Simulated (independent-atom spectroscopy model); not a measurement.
Model calculation of the refractive index n = 1 − δ + i β from Henke atomic scattering factors, independent atoms; the tables cover 30 eV to 30 keV.

The intended calculation: MgTi₂O₅, density 3.652 g/cm³, photon energy 17479.3 eV.

Q: This was typed. What does the program do?

```yaml
formula: MgTi2O5
density: 3652   # g/cm3
photon_energy: 17479.3   # eV
```

A: It runs and returns δ = 2.398e-03, β = 2.407e-05. The density was typed in kg/m³, 1000 times too large, and δ and β scale with it. The sound input gives δ = 2.398e-06 and β = 2.407e-08.
